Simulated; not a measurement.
Al₂Te₅: how the plane-wave cutoff moves the results

All numbers below come from DFT PBE, scalar-relativistic, plane waves, PAW.

```
Al Te
1.0
     7.04415   -2.09454    0.00000
     7.04415    2.09454    0.00000
    -6.22791    0.00000    8.14259
Al Te
2 5
Direct
  0.37050 0.37050 0.59811
  0.62950 0.62950 0.40189
  0.58146 0.58146 0.87375
  0.41854 0.41854 0.12625
  0.00000 0.00000 0.00000
  0.18148 0.18148 0.59993
  0.81852 0.81852 0.40007
```

The Γ-centred k-mesh is 8×8×4, the occupation rule is Gaussian smearing, 0.02 eV and the spin treatment is unpolarised. The valence charge of the PAW sets is Al 3, Te 16.

The atoms stay fixed while the plane-wave cutoff is varied. ΔE is the energy extrapolated to zero smearing, less that of the reference run (850 eV). The cell isn't necessarily relaxed at this level. Spin–orbit coupling is left out. Pressure is positive in compression and holds a correction for the finite cutoff (Pulay stress).

Q: One run gave ΔE = 37283 meV/atom and P = -0.62 GPa. Which plane-wave cutoff did it use, of 150, 200, 250, 300, 350, 380, 420, 460, 520, 600, 700?

A: 150 eV. All runs:

```csv
cutoff (eV),ΔE (meV/atom),P (GPa),largest change of a force component (eV/Å),gap on mesh (eV),plane waves at Γ
150,37283,-0.62,1.572,1.135,1009
200,5456,0.60,0.246,1.050,1535
250,636,0.80,0.014,0.989,2161
300,53.9,0.84,0.021,0.989,2825
350,4.27,0.79,0.003,0.990,3583
380,1.89,0.78,0.001,0.990,4041
420,0.88,0.78,0.001,0.990,4677
460,0.34,0.78,0.000,0.990,5383
520,0.14,0.78,0.000,0.990,6515
600,0.08,0.78,0.000,0.990,8037
700,0.05,0.78,0.000,0.990,10101
850,0.00,0.78,0.000,0.990,13519
```

Cost: 12 timed runs behind this (PBE single point; inputs of 7 atoms) took 14 s to 2.6 min of wall time each (median 51 s), on 2 threads (processor not recorded). The program was a development build.
